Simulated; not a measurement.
# MgTe: response to strain, part 2 of 2

Aim: deform MgTe (zz strain of -1 %) and compute stress, forces and field gradients with LAPW, PAW and all-electron datasets made for the crystal.

DFT PBEsol; a database cell (COD). «Crystal datasets» are all-electron PAW datasets made for this crystal.

### 5 Datasets made for this crystal

File input.yaml:

```yaml
crystal:
  lattice:
    - [4.5400020208, 0.0, 0.0]
    - [-2.2700010104, 3.9317570832, 0.0]
    - [0.0, 0.0, 7.32105]
  atoms:
    - { symbol: Mg, position: [0.3333333333, 0.6666666667, 0.0] }
    - { symbol: Mg, position: [0.6666666667, 0.3333333333, 0.5] }
    - { symbol: Te, position: [0.3333333333, 0.6666666667, 0.37] }
    - { symbol: Te, position: [0.6666666667, 0.3333333333, 0.87] }
kpoints:
  mp_grid: { grid: [9, 9, 5] }
scf:
  occupations: { method: fermi_dirac, width: 0.03 }
hamiltonian:
  xc: pbesol
  pseudopotentials: { kind: all_electron, datasets: crystal }
output:
  forces: true
  stress: true
  eigenvalues: true
  efg: { contact_densities: true }
```

Launch:

```bash
> dft run input.yaml --threads 1 --pin off --max-ram 6144MiB --backend cpu --events-out ev --progress --plain --runs-dir out
```

Log:

```text
hamiltonian.pseudopotentials.datasets: crystal makes datasets for this crystal and solves the spheres of its atoms anew in each pass: cutoff 220.0 eV, the density's 880.0 eV; for an error of 0.50 meV an atom under PBE, 2.0 meV for the cell; an energy difference from a run of another recipe may be off by several times the error for the cell, under r2SCAN by more, where some 0.1 meV an atom stays at smaller errors; Mg in spheres of 1.328 Å, 10 of its electrons in bands; Te in spheres of 1.376 Å, 16 of its electrons in bands
Te: output.efg is read without spin–orbit coupling, which moves field gradients at and beside such atoms by some per cent and up to a factor of two; PAW files take it under magnetization.noncollinear and magnetization.spin_orbit
Engine: dft
Pseudopotentials: kind: all_electron
Pseudopotential: Mg, paw, valence charge 10, recommended cutoff 220 eV (normal), Koelling and Harmon's equation, gaussian nucleus
Pseudopotential: Te, paw, valence charge 16, recommended cutoff 220 eV (normal), Koelling and Harmon's equation, gaussian nucleus
Functional definition: PBEsol
  exchange = pbesol_x
  correlation = pbesol_c
Crystal: 4 atoms, lattice volume = 130.682 Å³
Basis set: ecut = 220 eV, 989 PW (Γ), exchange–correlation on 48×48×72 points (8 copies of the dense FFT grid, shifted against one another)
Bands: 32, of which v1, the nominal top of the filled ones, is band 26 counted from 1 (25 counted from 0)
Symmetry: 12 space group operations
Space group: P63mc (ITA 186), of the structure as read, at distance tolerance 5.1e-5 Å
k-points: 36 of 405 (time reversal used)
Non-local potential: Mg, projectors of the file, l = 0: 3, l = 1: 3
Non-local potential: Te, projectors of the file, l = 0: 1, l = 1: 1, l = 2: 2
PAW form: soft (Blöchl's): semilocal exchange-correlation on the pseudo side does not see the compensation charge
PAW one-centre angular grid: Mg, 110 points (default); XC on its mesh's 2003 points in the sphere
PAW one-centre angular grid: Te, 590 points (default); XC on its mesh's 1857 points in the sphere
Initial density: superposition of atomic densities (neutral atoms: chi_scale 0, normalization atom)
Initial wavefunctions: pseudopotential atomic-orbital guess
Functional: x = pbesol(κ = 0.804, μ = 0.12345679012345678), c = pbesol(β = 0.046)
iter 1 solved again at ethr=2.85e-3 eV; its pass at ethr=1.00e-1 eV (dr2=1.48e0 eV) is discarded
SCF iter   1: F=—  HF=-380494.820457 eV  |F-HF|=—  |Δ(HF+E_count)|=         —  Δρ=2.49e-2  dr2=1.45e0  ethr=2.85e-3  ⟨swp⟩=4.2  Hψ=6328  notcnv=0
preconditioner: auto → Resta (q_TF=auto, 2.340 Å⁻¹)  ε∞=3.1  [insulator: Δε(μ)=2.778 eV  Ē_g=8.966 eV  σ=0.030 eV  W_gap=1.00  n_scr=22 (ndim 8)  ℏωp=13.0 eV  f_vac=0.039  D(μ)=0.00/eV (n_scr^D=0)  ε∞_Penn≈3.1]
SCF iter   2: F=—  HF=-380494.510773 eV  |F-HF|=—  |Δ(HF+E_count)|=   3.10e-1  Δρ=1.33e-2  dr2=3.57e-1  ethr=2.79e-3  ⟨swp⟩=3.1  Hψ=2620  notcnv=0  defer=1
iter 3 solved again at ethr=3.61e-5 eV; its pass at ethr=6.87e-4 eV (dr2=1.88e-2 eV) is discarded
SCF iter   3: F=—  HF=-380494.461928 eV  |F-HF|=—  |Δ(HF+E_count)|=   4.88e-2  Δρ=3.57e-3  dr2=1.78e-2  ethr=3.61e-5  ⟨swp⟩=3.7  Hψ=5611  notcnv=0  defer=5
SCF iter   4: F=—  HF=-380494.464590 eV  |F-HF|=—  |Δ(HF+E_count)|=   2.66e-3  Δρ=1.61e-3  dr2=3.53e-3  ethr=3.42e-5  ⟨swp⟩=2.7  Hψ=2332  notcnv=0  defer=9
SCF iter   5: F=—  HF=-380494.466489 eV  |F-HF|=—  |Δ(HF+E_count)|=   1.90e-3  Δρ=2.19e-4  dr2=9.26e-5  ethr=6.79e-6  ⟨swp⟩=3.3  Hψ=2508  notcnv=0  defer=2
SCF iter   6: F=—  HF=-380494.466626 eV  |F-HF|=—  |Δ(HF+E_count)|=   1.37e-4  Δρ=9.02e-5  dr2=2.01e-5  ethr=1.78e-7  ⟨swp⟩=3.1  Hψ=2893  notcnv=0  defer=1
SCF iter   7: F=—  HF=-380494.466662 eV  |F-HF|=—  |Δ(HF+E_count)|=   3.53e-5  Δρ=3.24e-5  dr2=2.78e-6  ethr=3.86e-8  ⟨swp⟩=3.2  Hψ=2427  notcnv=0  defer=1
SCF iter   8: F=—  HF=-380494.466662 eV  |F-HF|=—  |Δ(HF+E_count)|=   2.89e-7  Δρ=1.12e-5  dr2=1.28e-7  ethr=5.36e-9  ⟨swp⟩=3.4  Hψ=2764  notcnv=0
SCF iter   9: F=—  HF=-380494.466662 eV  |F-HF|=—  |Δ(HF+E_count)|=   4.14e-8  Δρ=2.36e-6  dr2=1.43e-8  ethr=2.46e-10  ⟨swp⟩=3.1  Hψ=2651  notcnv=0
SCF iter  10: F=—  HF=-380494.466687 eV  |F-HF|=—  |Δ(HF+E_count)|=   2.55e-5  Δρ=7.67e-6  dr2=1.58e-8  ethr=2.75e-11  ⟨swp⟩=4.2  Hψ=3542  notcnv=0
SCF iter  11: F=—  HF=-380494.466683 eV  |F-HF|=—  |Δ(HF+E_count)|=   4.90e-6  Δρ=3.11e-5  dr2=2.72e-6  ethr=2.75e-11  ⟨swp⟩=5.0  Hψ=3524  notcnv=0
SCF iter  12: F=—  HF=-380494.466687 eV  |F-HF|=—  |Δ(HF+E_count)|=   4.65e-6  Δρ=1.32e-5  dr2=4.75e-7  ethr=2.75e-11  ⟨swp⟩=5.0  Hψ=3626  notcnv=0
SCF iter  13: F=-380494.466687 eV  HF=-380494.466687 eV  |F-HF|=7.45e-9  |Δ(HF+E_count)|=   2.38e-7  Δρ=1.96e-6  dr2=8.25e-9  ethr=2.75e-11  ⟨swp⟩=4.0  Hψ=3462  notcnv=0
SCF 1 converged in 13 iterations: F = -380494.466684 eV  dr2 = 8.25e-9
  Residual-converged pass: ⟨swp⟩=3.7  Hψ=2264  notcnv=0  max |occ|·‖R‖ = 6.5e-6 eV (tolerance 6.7e-6 eV)  dr2=8.00e-9  dr2_onsite=1.77e-8  max |Δocc| = 0.0e0
SCF converged after 13 iterations
Free energy (F): -380494.466684 eV
Harris-Foulkes:  -380494.466684 eV  (|F-HF|=7.45e-9)
Internal energy: -380494.466684 eV  (E = F + TS)
E sigma→0 (E₀):  -380494.466684 eV
Past the cutoff: the bands carry plane waves up to 1.75 times it, of which those up to 1.5 times it add -0.000317 eV an atom, each by itself; the spheres take 0.000779 eV an atom off the energy for waves past 1.75 times it
By the cutoff:   a pressure is off by up to 0.009 GPa (1.2 times the spheres' own share and the shells' term, over an atom's volume, and 0.004 GPa: a bound that held against runs at twice the plane waves)
Past the cutoffs: a stress includes 0.0033 GPa for waves and charges beyond them, in addition to the slope of what the spheres take
In the spheres:  the bands' charges fall short by 1.7e-6 e at most (sound up to 1e-3)
Fermi energy:    6.775477 eV
--- Per-component energies (eV) ---
  The terms above E_closure are by the made datasets' own strengths, without shells solved beside the bands.
--- Forces (eV/Å), atoms counted from 1 ---
  atom   1  Mg    -0.00000000    -0.00000000    -0.30024928
  atom   2  Mg    -0.00000000     0.00000000    -0.30024928
  atom   3  Te     0.00000000    -0.00000000     0.30024441
  atom   4  Te     0.00000000     0.00000000     0.30024441
  max |Σ_I F_I| component: 9.74e-6 eV/Å
--- Stress (GPa, compression-positive) ---
        0.223224       0.000000       0.000000
       -0.000000       0.223224       0.000000
        0.000000       0.000000       2.164559
  P = ⅓ Tr σ = 0.8703 GPa (8.703 kbar)
--- PAW observables at the nuclei: V_zz in 10²¹ V/m², potentials from the cell's mean, atoms counted from 1 ---
  atom   1  Mg V_zz =    -0.369154   η = 0.0000   by run symmetry: allowed
            electrostatic potential = -1098.343448 V   contact ρ = 7768.549000 e/Å³
  atom   2  Mg V_zz =    -0.369154   η = 0.0000   by run symmetry: allowed
            electrostatic potential = -1098.343448 V   contact ρ = 7768.549000 e/Å³
  atom   3  Te V_zz =    -0.311024   η = 0.0000   by run symmetry: allowed
            electrostatic potential = -8642.008696 V   contact ρ = 1466446.437649 e/Å³
  atom   4  Te V_zz =    -0.311024   η = 0.0000   by run symmetry: allowed
            electrostatic potential = -8642.008696 V   contact ρ = 1466446.437649 e/Å³
--- Band table (eV; the first three rows and the last of 36) ---
  k-point 0: bands = ["-69.2153", "-69.2153", "-36.1641", "-36.1641", "-36.1641", "-36.1641", "-36.1620", "-36.1619", "-29.5755", "-29.5751", "-29.5703", "-29.5703", "-29.5702", "-29.5702", "-29.5620", "-29.5620", "-29.5616", "-29.5616", "-4.8705", "-4.2003", "2.0645", "4.9862", "4.9862", "5.4501", "5.5128", "5.5128", "7.9920", "8.4672", "10.7673"]
  k-point 1: bands = ["-69.2153", "-69.2153", "-36.1641", "-36.1641", "-36.1641", "-36.1641", "-36.1620", "-36.1619", "-29.5754", "-29.5751", "-29.5703", "-29.5703", "-29.5702", "-29.5702", "-29.5620", "-29.5620", "-29.5617", "-29.5617", "-4.8162", "-4.2767", "2.2967", "4.8753", "5.0315", "5.0315", "5.4568", "5.4568", "8.5110", "8.5730", "10.7779"]
  k-point 2: bands = ["-69.2153", "-69.2153", "-36.1641", "-36.1641", "-36.1641", "-36.1641", "-36.1620", "-36.1620", "-29.5753", "-29.5752", "-29.5703", "-29.5703", "-29.5702", "-29.5702", "-29.5619", "-29.5619", "-29.5618", "-29.5618", "-4.6661", "-4.4616", "2.9388", "3.8628", "5.1546", "5.1546", "5.3166", "5.3166", "8.8465", "9.0246", "10.8956"]
  k-point 35: bands = ["-69.2153", "-69.2153", "-36.1642", "-36.1642", "-36.1642", "-36.1642", "-36.1619", "-36.1619", "-29.5749", "-29.5749", "-29.5705", "-29.5705", "-29.5703", "-29.5702", "-29.5617", "-29.5616", "-29.5616", "-29.5616", "-4.0746", "-4.0746", "2.4779", "2.4779", "3.3338", "3.6560", "4.7595", "4.7595", "9.5250", "9.5250", "10.0208"]
```

Run time: 24 s. Hardware: 1 thread of Intel Xeon 6975P-C (Granite Rapids), shared host; peak memory 0.8 GiB.


### 6 Side by side

Stress (GPa, compression positive):

```csv
method,xx,yy,zz,yz,xz,xy
LAPW,0.22,0.22,2.17,0.00,0.00,0.00
PAW,0.23,0.23,2.17,0.00,0.00,0.00
crystal datasets,0.22,0.22,2.16,0.00,0.00,0.00
```

Forces (eV/Å):

```csv
atom,LAPW x,LAPW y,LAPW z,PAW x,PAW y,PAW z,crystal datasets x,crystal datasets y,crystal datasets z
Mg1,0.000,0.000,-0.300,0.000,0.000,-0.301,0.000,0.000,-0.300
Mg2,0.000,0.000,-0.300,0.000,0.000,-0.301,0.000,0.000,-0.300
Te3,0.000,0.000,0.300,0.000,0.000,0.301,0.000,0.000,0.300
Te4,0.000,0.000,0.300,0.000,0.000,0.301,0.000,0.000,0.300
```

```
          method  pressure (GPa)  gap on the k mesh (eV)  largest force (eV/Å)  Vzz Mg1 (10²¹ V/m²)  Vzz Te3 (10²¹ V/m²)  SCF cycles, all passes
            LAPW            0.87                    2.48                 0.300                    –                    –                       8
             PAW            0.88                    2.48                 0.301                -0.35                -0.31                       6
crystal datasets            0.87                    2.48                 0.300                -0.37                -0.31                      13
```

### 7 Summary of results

What follows sums up all 2 parts.

| quantity | value |
| --- | --- |
| pressure | LAPW 0.87, PAW 0.88, crystal datasets 0.87 GPa |
| largest shear or deviatoric stress (LAPW) | 1.29 GPa |

The largest part of the stress beyond the pressure is 1.29 GPa in size, in the zz component; the atoms are carried along and not relaxed. No run of the undeformed cell stands beside it, so the pressure holds what the given cell had before the change. PAW: stress within 0.01 GPa of LAPW, forces within 1 meV/Å. Crystal datasets: stress within 0.01 GPa of LAPW, forces within 1 meV/Å. Spin-orbit coupling is left out, though the cell holds Te; in elements this heavy it can shift bands and gaps by tenths of an eV.

These are semilocal Kohn-Sham gaps, which aren't the measured quantity. Such gaps usually fall short of the measured ones; spin-orbit coupling, left out here, narrows gaps with Te, so the two errors partly cancel.
